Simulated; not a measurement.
**Rb2PtC2 (P-3m1): how the settings move a calculation**

Question: which choices in the input matter for Rb2PtC2 (P-3m1)?

Method: reference: DFT PBE, scalar-relativistic, plane waves, PAW.

2 further runs of the same task are left out: 1 that didn't finish, 1 set aside as unsound or not needed. Runs told in other sessions of the task aren't counted.

## 1. The starting structure

The structure is trigonal, space group P-3m1 (No. 164). The conventional cell has a = 5.369 Å, b = 5.369 Å, c = 5.224 Å, α = 90.00°, β = 90.00°, γ = 120.00°. Rb (site symmetry 3m) is surrounded by 6 C at 3.15 to 3.59 Å and 3 Pt at 3.42 Å. Pt (site symmetry -3m) is surrounded by 2 C at 1.98 Å. C (site symmetry 3m) has 1 C at 1.26 Å and 1 Pt at 1.98 Å in its first shell of neighbours.

Coordinates:

```
CELL_PARAMETERS angstrom
5.36880 0.00000 0.00000
-2.68440 4.64952 0.00000
0.00000 0.00000 5.22450
ATOMIC_POSITIONS crystal
Rb 0.33333 0.66667 0.27580
Rb 0.66667 0.33333 0.72420
Pt 0.00000 0.00000 0.00000
C 0.00000 0.00000 0.37940
C 0.00000 0.00000 0.62060
```

## 2. The reference run

input.yaml reads:

```yaml
crystal:
  lattice:
    - [5.3688006529, 1.0e-10, 0.0]
    - [-2.6844003265, 4.6495177532, 0.0]
    - [0.0, 0.0, 5.2244994504]
  atoms:
    - { symbol: Rb, position: [0.3333333333, 0.6666666667, 0.2758] }
    - { symbol: Rb, position: [0.6666666667, 0.3333333333, 0.7242] }
    - { symbol: Pt, position: [0.0, 0.0, 0.0] }
    - { symbol: C, position: [0.0, 0.0, 0.3794] }
    - { symbol: C, position: [0.0, 0.0, 0.6206] }
basis:
  ecutwfc: 420
  ecutrho_ratio: 4
kpoints:
  mp_grid: { grid: [6, 6, 6] }
hamiltonian:
  xc: pbe
scf:
  occupations: { method: gaussian, width: 0.05 }
output:
  forces: true
  stress: true
  eigenvalues: true
relax:
  f_tol: 0.015
  max_steps: 40
  cell: { stress_tol: 0.15, fix: [volume] }
```

The run is started by

```
$ dft run input.yaml --threads 4 --pin off --max-ram 8192MiB --backend cpu --events-out ev --progress --plain --runs-dir out
```

## 3. Changing settings: n_extra_bands 32, dr2_threshold 1.0e-05

input.yaml reads:

```yaml
crystal:
  lattice:
    - [5.369328885561, 7.887513492934e-11, 9.773306322906e-21]
    - [-2.684664442849, 4.64997521613, -1.954661264582e-20]
    - [9.510621983407e-21, -1.647288048629e-20, 5.223471532162]
  atoms:
    - { symbol: Rb, position: [0.3333333333333, 0.6666666666667, 0.2775530683968] }
    - { symbol: Rb, position: [0.6666666666667, 0.3333333333333, 0.7224469316032] }
    - { symbol: Pt, position: [-8.073922126712e-35, 1.725922685151e-37, -1.811135815765e-71] }
    - { symbol: C, position: [-1.818832572492e-34, -4.259656538858e-20, 0.3782171812548] }
    - { symbol: C, position: [-3.11234588153e-35, 4.259656538858e-20, 0.6217828187452] }
basis:
  ecutwfc: 420
  ecutrho_ratio: 4
kpoints:
  mp_grid: { grid: [6, 6, 6] }
hamiltonian:
  xc: pbe
scf:
  occupations: { method: gaussian, width: 0.05 }
  n_extra_bands: 32
  convergence: { dr2_threshold: 1.0e-05 }
output:
  forces: true
  stress: true
```

## 4. Changing settings: hubbard.sites [{species: Pt, l: d, u_eff: 5.0}], hubbard.double_counting fll

input.yaml reads:

```yaml
crystal:
  lattice:
    - [5.369328885561, 7.887513492934e-11, 9.773306322906e-21]
    - [-2.684664442849, 4.64997521613, -1.954661264582e-20]
    - [9.510621983407e-21, -1.647288048629e-20, 5.223471532162]
  atoms:
    - { symbol: Rb, position: [0.3333333333333, 0.6666666666667, 0.2775530683968] }
    - { symbol: Rb, position: [0.6666666666667, 0.3333333333333, 0.7224469316032] }
    - { symbol: Pt, position: [-8.073922126712e-35, 1.725922685151e-37, -1.811135815765e-71] }
    - { symbol: C, position: [-1.818832572492e-34, -4.259656538858e-20, 0.3782171812548] }
    - { symbol: C, position: [-3.11234588153e-35, 4.259656538858e-20, 0.6217828187452] }
basis:
  ecutwfc: 420
  ecutrho_ratio: 4
kpoints:
  mp_grid: { grid: [6, 6, 6] }
hamiltonian:
  xc: pbe
  hubbard: { sites: [{ species: Pt, l: d, u_eff: 5.0 }], double_counting: fll }
scf:
  occupations: { method: gaussian, width: 0.05 }
output:
  forces: true
  stress: true
```

## 5. Changed: xc_grid 1, hubbard.sites [{species: Pt, l: d, u_eff: 1.0}], hubbard.double_counting fll

input.yaml reads:

```yaml
crystal:
  lattice:
    - [5.369328885561, 7.887513492934e-11, 9.773306322906e-21]
    - [-2.684664442849, 4.64997521613, -1.954661264582e-20]
    - [9.510621983407e-21, -1.647288048629e-20, 5.223471532162]
  atoms:
    - { symbol: Rb, position: [0.3333333333333, 0.6666666666667, 0.2775530683968] }
    - { symbol: Rb, position: [0.6666666666667, 0.3333333333333, 0.7224469316032] }
    - { symbol: Pt, position: [-8.073922126712e-35, 1.725922685151e-37, -1.811135815765e-71] }
    - { symbol: C, position: [-1.818832572492e-34, -4.259656538858e-20, 0.3782171812548] }
    - { symbol: C, position: [-3.11234588153e-35, 4.259656538858e-20, 0.6217828187452] }
basis:
  ecutwfc: 420
  ecutrho_ratio: 4
  xc_grid: 1
kpoints:
  mp_grid: { grid: [6, 6, 6] }
hamiltonian:
  xc: pbe
  hubbard: { sites: [{ species: Pt, l: d, u_eff: 1.0 }], double_counting: fll }
scf:
  occupations: { method: gaussian, width: 0.05 }
output:
  forces: true
  stress: true
```

**Question.** What will these runs give? Wanted: for each run, ending; energy change; pressure; gap; force.

**Answer**, as computed:

| run | ending | energy change | pressure (GPa) | gap (eV) | force (eV/Å) | cycles | time |
| --- | --- | --- | --- | --- | --- | --- | --- |
| reference | converged | 0 | 1.1 | 1.13 | 0.00 | - | 7.3 s |
| 1: n_extra_bands 32, dr2_threshold 1.0e-05 | converged | 0.0 meV/atom | 1.1 | 1.13 | 0.00 | 6 | 2.4 s |
| 2: hubbard.sites [{species: Pt, l: d, u_eff: 5.0}], hubbard.double_counting fll | converged | +347.5 meV/atom (Hubbard term changed: no physical gain or loss) | 1.8 | 1.95 | 1.37 | 10 | 3.2 s |
| 3: xc_grid 1, hubbard.sites [{species: Pt, l: d, u_eff: 1.0}], hubbard.double_counting fll | converged | +74.5 meV/atom (Hubbard term changed: no physical gain or loss) | 1.2 | 1.30 | 0.28 | 10 | 3.1 s |

What this shows: «n_extra_bands 32, dr2_threshold 1.0e-05» leaves the energy as it was. A changed U is a change of model: its shifts are not errors of convergence. The gap of the reference lacks spin-orbit coupling, though the cell holds Pt.

Time and hardware: 4 timed runs behind this (inputs of 5 atoms) took 2.4 to 7.3 s of wall time each, on 4 threads of Arm Neoverse V1. Of these: PBE fixed-volume relaxation, 7.3 s. The hosts were shared, and the program was a development build.
